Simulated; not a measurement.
Input file of a DFT run on LaIr3B2 with the program:

```yaml
crystal:
  lattice:
    - [5.6519051365, 0.0, 0.0]
    - [-2.8259525683, 4.894693428, 0.0]
    - [0.0, 0.0, 3.2677424056]
  atoms:
    - { symbol: La, position: [0.0, 0.0, 0.0] }
    - { symbol: B, position: [0.3333333333, 0.6666666667, 0.0] }
    - { symbol: B, position: [0.6666666667, 0.3333333333, 0.0] }
    - { symbol: Ir, position: [0.5, 0.0, 0.5] }
    - { symbol: Ir, position: [0.5, 0.5, 0.5] }
    - { symbol: Ir, position: [0.0, 0.5, 0.5] }
basis:
  ecutwfc: 420
  ecutrho_ratio: 4
kpoints:
  mp_grid: { grid: [6, 6, 10] }
hamiltonian:
  xc: pbe
scf:
  occupations: { method: gaussian, width: 0.05 }
output:
  forces: true
  stress: true
  eigenvalues: true
  populations: true
magnetization:
  noncollinear: true
  spin_orbit: true
relax:
  f_tol: 0.01
  max_steps: 40
  cell: { stress_tol: 0.1, fix: [volume] }
```

Launched as:
```sh
dft run input.yaml --threads 4 --pin off --max-ram 8192MiB --backend cpu --events-out ev --progress --plain --runs-dir out
```

The chain of runs began from a cell as deposited in COD, expanded in volume.

Problem. About how long does the run take on 4 threads of Arm Neoverse V1, on a shared host, and how much memory does it need?

Solution. About 65 s, with a peak of 1.2 GiB.

The output:

```
La: projections on atomic orbitals take those of the free atom [Kr 4d10] 4f0 5s2 5p6 5d1 6s2, of charge +0.00 (hamiltonian.pseudopotentials.projection_atoms); the dataset's partial waves leave at most 8.5e-6 of an orbital's norm unspanned inside its sphere
Pseudopotentials: kind: paw_fr
Pseudopotential: La, paw_fr, valence charge 11, recommended cutoff 420 eV (normal), La.paw#standard-fr
Pseudopotential: B, paw_fr, valence charge 3, recommended cutoff 420 eV (normal), B.paw#standard-fr
Pseudopotential: Ir, paw_fr, valence charge 17, recommended cutoff 420 eV (normal), Ir.paw#standard-fr
Crystal: 6 atoms, lattice volume = 90.400 Å³
Basis set: ecut = 420 eV, 1787 PW (Γ), exchange–correlation on 80×80×48 points (8 copies of the dense FFT grid, shifted against one another)
Bands: 82, of which v1, the nominal top of the filled ones, is band 68 counted from 1 (67 counted from 0)
Symmetry: 24 space group operations + 24 with time reversal
Magnetic group: BNS 191.234 (UNI 1464), of the structure as read, at distance tolerance 4.5e-5 Å
k-points: 42 of 360
Projection manifold: j_resolved (fully-relativistic pseudo-atomic orbitals)
Initial density: superposition of atomic densities (chi_scale 0.1, normalization cell, long waves kept (reshape's long-wave potential 0.00 eV rms))
Initial wavefunctions: pseudopotential atomic-orbital guess
Functional: x = pbe(κ = 0.804, μ = 0.21951), c = pbe(β = 0.06672)
```

```
SCF iter   1: F=—  HF=-42477.726210 eV  |F-HF|=—  |Δ(HF+E_count)|=         —  Δρ=2.01e-1  dr2=9.39e1  dr2_m=0.00e0 (ungated)  |M|=0.00e0 ∫|m|=0.00e0 μB
SCF iter   2: F=—  HF=-42472.667490 eV  |F-HF|=—  |Δ(HF+E_count)|=    5.06e0  Δρ=4.41e-2  dr2=1.26e0  dr2_m=0.00e0 (ungated)  |M|=0.00e0 ∫|m|=0.00e0 μB
SCF iter   3: F=—  HF=-42472.455811 eV  |F-HF|=—  |Δ(HF+E_count)|=   2.12e-1  Δρ=3.28e-2  dr2=7.12e-1  dr2_m=0.00e0 (ungated)  |M|=0.00e0 ∫|m|=0.00e0 μB
SCF iter   4: F=—  HF=-42472.173527 eV  |F-HF|=—  |Δ(HF+E_count)|=   2.82e-1  Δρ=4.59e-3  dr2=3.94e-2  dr2_m=0.00e0 (ungated)  |M|=0.00e0 ∫|m|=0.00e0 μB
SCF iter   5: F=—  HF=-42472.170237 eV  |F-HF|=—  |Δ(HF+E_count)|=   3.29e-3  Δρ=2.96e-3  dr2=1.68e-2  dr2_m=0.00e0 (ungated)  |M|=0.00e0 ∫|m|=0.00e0 μB
SCF iter   6: F=—  HF=-42472.167878 eV  |F-HF|=—  |Δ(HF+E_count)|=   2.36e-3  Δρ=1.49e-3  dr2=4.40e-3  dr2_m=0.00e0 (ungated)  |M|=0.00e0 ∫|m|=0.00e0 μB
SCF iter   7: F=—  HF=-42472.166959 eV  |F-HF|=—  |Δ(HF+E_count)|=   9.18e-4  Δρ=5.90e-4  dr2=7.74e-4  dr2_m=0.00e0 (ungated)  |M|=0.00e0 ∫|m|=0.00e0 μB
SCF iter   8: F=—  HF=-42472.166802 eV  |F-HF|=—  |Δ(HF+E_count)|=   1.58e-4  Δρ=2.13e-4  dr2=1.00e-4  dr2_m=0.00e0 (ungated)  |M|=0.00e0 ∫|m|=0.00e0 μB
SCF iter   9: F=—  HF=-42472.166773 eV  |F-HF|=—  |Δ(HF+E_count)|=   2.90e-5  Δρ=1.72e-5  dr2=5.20e-7  dr2_m=0.00e0 (ungated)  |M|=0.00e0 ∫|m|=0.00e0 μB
SCF iter  10: F=—  HF=-42472.166885 eV  |F-HF|=—  |Δ(HF+E_count)|=   1.13e-4  Δρ=2.25e-6  dr2=3.62e-9  dr2_m=0.00e0 (ungated)  |M|=0.00e0 ∫|m|=0.00e0 μB
...
SCF 1 converged in 11 iterations: F = -42472.166885 eV  dr2 = 3.09e-10
SCF 2 converged in 5 iterations: F = -42472.167480 eV  dr2 = 8.26e-8
...
SCF iter   3: F=—  HF=-42472.167454 eV  |F-HF|=—  |Δ(HF+E_count)|=   1.17e-8  Δρ=3.00e-6  dr2=7.42e-9  dr2_m=0.00e0 (ungated)  |M|=0.00e0 ∫|m|=0.00e0 μB
SCF iter   4: F=—  HF=-42472.167454 eV  |F-HF|=—  |Δ(HF+E_count)|=   1.46e-9  Δρ=7.21e-7  dr2=7.99e-10  dr2_m=0.00e0 (ungated)  |M|=0.00e0 ∫|m|=0.00e0 μB
SCF iter   5: F=-42472.167454 eV  HF=-42472.167454 eV  |F-HF|=7.28e-12  |Δ(HF+E_count)|=  7.28e-11  Δρ=2.49e-7  dr2=5.84e-11  dr2_m=0.00e0 (ungated)  |M|=0.00e0 ∫|m|=0.00e0 μB
SCF 3 converged in 5 iterations: F = -42472.167454 eV  dr2 = 5.84e-11
```

```
SCF converged after 5 iterations
Magnetization: |M| = 0.0000 μB,  M = (+0.0000, +0.0000, +0.0000) μB
Absolute magnetization: 0.0000 μB (∫|m|)
  site 0: m = (+0.0000, +0.0000, +0.0000) μB, |m| = 0.0000 μB  (R = 1.34 Å)
  site 1: m = (+0.0000, +0.0000, +0.0000) μB, |m| = 0.0000 μB  (R = 0.95 Å)
  site 2: m = (+0.0000, +0.0000, +0.0000) μB, |m| = 0.0000 μB  (R = 0.95 Å)
  site 3: m = (+0.0000, +0.0000, +0.0000) μB, |m| = 0.0000 μB  (R = 0.95 Å)
  site 4: m = (+0.0000, +0.0000, +0.0000) μB, |m| = 0.0000 μB  (R = 0.95 Å)
  site 5: m = (+0.0000, +0.0000, +0.0000) μB, |m| = 0.0000 μB  (R = 0.95 Å)
Free energy (F): -42472.167454 eV
E sigma→0 (E₀):  -42472.164860 eV
Entropy (-TS):   -0.005186 eV (-0.864 meV/atom)
Fermi energy:    17.816860 eV
--- Forces (eV/Å), atoms counted from 1 ---
  atom   1  La     0.00000000     0.00000000     0.00000000
  atom   2  B      0.00000000     0.00000000     0.00000000
  atom   3  B      0.00000000     0.00000000     0.00000000
  atom   4  Ir     0.00000000     0.00000000     0.00000000
  atom   5  Ir     0.00000000     0.00000000     0.00000000
  atom   6  Ir     0.00000000     0.00000000     0.00000000
--- Stress (GPa, compression-positive) ---
      -13.196623       0.000000       0.000000
        0.000000     -13.196623       0.000000
        0.000000       0.000000     -13.214492
  P = ⅓ Tr σ = -13.2026 GPa (-132.026 kbar)
--- Relaxed structure (2 steps of the walk, 2 accepted, 1 SCFs on fresh bases) ---
  F+E_penalty+E_count = -42472.16745352 eV   max|allowed force component| = 8.172e-17 eV/Å   (the final SCF, on the basis selected at the relaxed cell)
  cell:  # Å, volume = 90.3999 Å³
    - [5.64179, 0.00000, 0.00000]
    - [-2.82090, 4.88594, 0.00000]
    - [0.00000, 0.00000, 3.27946]
  atoms:
    - { symbol: La, position: [0.00000, 0.00000, 0.00000] }
    - { symbol: B, position: [0.33333, 0.66667, 0.00000] }
    - { symbol: B, position: [0.66667, 0.33333, 0.0] }
    - { symbol: Ir, position: [0.50000, 0.00000, 0.50000] }
    - { symbol: Ir, position: [0.50000, 0.50000, 0.50000] }
    - { symbol: Ir, position: [0.00000, 0.50000, 0.50000] }
--- Löwdin populations: 6 sites ---
  site symbol       q [e]
     0     La     10.9344
     1      B      3.7732
     2      B      3.7732
     3     Ir     16.3912
     4     Ir     16.3912
     5     Ir     16.3912
```

In short (PBE+SOC): energy lowered by 0.1 meV/atom, pressure -13.2 GPa, gap on the mesh zero (metallic).

Absolute energies hang on the potentials; compare differences alone.
